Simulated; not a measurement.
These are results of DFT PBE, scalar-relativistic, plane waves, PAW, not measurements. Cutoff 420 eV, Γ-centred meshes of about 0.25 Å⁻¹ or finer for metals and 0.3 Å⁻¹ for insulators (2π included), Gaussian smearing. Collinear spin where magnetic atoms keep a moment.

A is a structure of ZrCoF6 on record, a cell as deposited in COD. B is the lowest cell that a search over 23 trial structures found without seeing A, relaxed at this level.

A.

```cif
data_structure
_symmetry_space_group_name_H-M 'Fm-3m'
_symmetry_Int_Tables_number 225
_cell_length_a 7.9890
_cell_length_b 7.9890
_cell_length_c 7.9890
_cell_angle_alpha 90.000
_cell_angle_beta 90.000
_cell_angle_gamma 90.000
_cell_volume 509.89
loop_
_atom_site_label
_atom_site_type_symbol
_atom_site_symmetry_multiplicity
_atom_site_Wyckoff_symbol
_atom_site_fract_x
_atom_site_fract_y
_atom_site_fract_z
_atom_site_occupancy
Zr1 Zr 4 b 0.50000 0.00000 0.00000 1
Co1 Co 4 a 0.00000 0.00000 0.00000 1
F1 F 24 e 0.25200 0.00000 0.00000 1
```

B.

```cif
data_structure
_symmetry_space_group_name_H-M 'Fm-3m'
_symmetry_Int_Tables_number 225
_cell_length_a 8.1312
_cell_length_b 8.1312
_cell_length_c 8.1312
_cell_angle_alpha 90.000
_cell_angle_beta 90.000
_cell_angle_gamma 90.000
_cell_volume 537.60
loop_
_atom_site_label
_atom_site_type_symbol
_atom_site_symmetry_multiplicity
_atom_site_Wyckoff_symbol
_atom_site_fract_x
_atom_site_fract_y
_atom_site_fract_z
_atom_site_occupancy
Zr1 Zr 4 b 0.50000 0.00000 0.00000 1
Co1 Co 4 a 0.00000 0.00000 0.00000 1
F1 F 24 e 0.25100 0.00000 0.00000 1
```

Question: Did the search find A's structure, and how do the energies compare once A is relaxed?

Answer: A relaxes into the same structure; its volume changes by 5.4 % to 16.80 Å³/atom. A ends with ferromagnetic moments up to 2.6 μB, B has ferromagnetic moments up to 2.6 μB. The two are level, and the search found it.

In such compounds of Co a zero gap at this level may well be an artefact, since no Hubbard U is applied. Some candidate types were left out of the draw beforehand, so a known form may be missing.

Time and hardware: of two of the runs behind this (PBE cell relaxation; inputs of 8 atoms), the shorter took 63 s of wall time and the longer 85 s, on one thread of Intel Xeon 6975P-C (Granite Rapids). Launch command: `dft run input.yaml --threads 1 --pin off --max-ram 2560MiB --backend cpu --events-out ev --progress --plain --runs-dir out`. The hosts were shared with other jobs. The program was a development build.
